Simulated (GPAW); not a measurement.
Runs of GPAW 26.7.0 on MnO. The structure is cubic, space group Fm-3m (No. 225). The conventional cell has a = 4.448 Å, b = 4.448 Å, c = 4.448 Å, α = 90.00°, β = 90.00°, γ = 90.00°. Mn (site symmetry m-3m) is surrounded by 6 O at 2.22 Å. Around O (site symmetry m-3m) lie 6 Mn at 2.22 Å. The cell is a database's computed one.

```tsv
task	level	U	cell	k mesh	band path	band points	optimizer	fmax	max steps	gap on the mesh (eV)	pressure (GPa)	moment (μB)
band structure	PBEsol+U	Mn d U = 3 eV	as given	10 × 10 × 10	GXWKGLUWLK,UX	80	-	-	-	-	2.7	5.00
band structure	PBEsol+U	Mn d U = 4 eV	as given	10 × 10 × 10	GXWKGLUWLK,UX	80	-	-	-	-	(b)	5.00
relaxation of cell and atoms	PBEsol	-	relaxed	9 × 9 × 9	-	-	BFGS	0.02 eV/Å	60	none	-0.1	4.60
band structure	PBEsol+U	Mn d U = 6 eV	as given	10 × 10 × 10	GXWKGLUWLK,UX	80	-	-	-	(a)	4.9	5.00
band structure	PBEsol+U	Mn d U = 8 eV	as given	10 × 10 × 10	GXWKGLUWLK,UX	80	-	-	-	0.94	6.1	5.00
```

Alike in all rows: potentials or basis PAW data sets generated in the run's folder for this functional, pw; spin collinear, ferromagnetic start; cutoff (eV) 800; smearing fermi-dirac 0.05 eV.

Fill in the values left out.

(a) 0.57; (b) 3.5.

Caveats: a cell with one magnetic atom can't hold antiferromagnetic order, which such compounds often take; each step starts from the last one's moments, so a moment once lost doesn't come back (some runs); the real-space grid changes only in steps as the cell moves (some runs); semilocal functionals often make such compounds metallic where correlation or magnetic order opens a gap, which also shifts bond lengths (some runs).

A gap of «none» marks a metal or a gap under the smearing width.

Runs at the PBE level aren't shown here.

Wall times with 2 atoms in the input: PBEsol cell relaxation, 84 s on one thread of Intel Xeon 6975P-C (Granite Rapids); PBEsol+U band structure (4 runs), 1.9 to 2 min each on one thread of Intel Xeon Platinum 8259CL (Skylake/Cascade Lake). This isn't a like-for-like benchmark. The hosts were shared, so the times are rough.
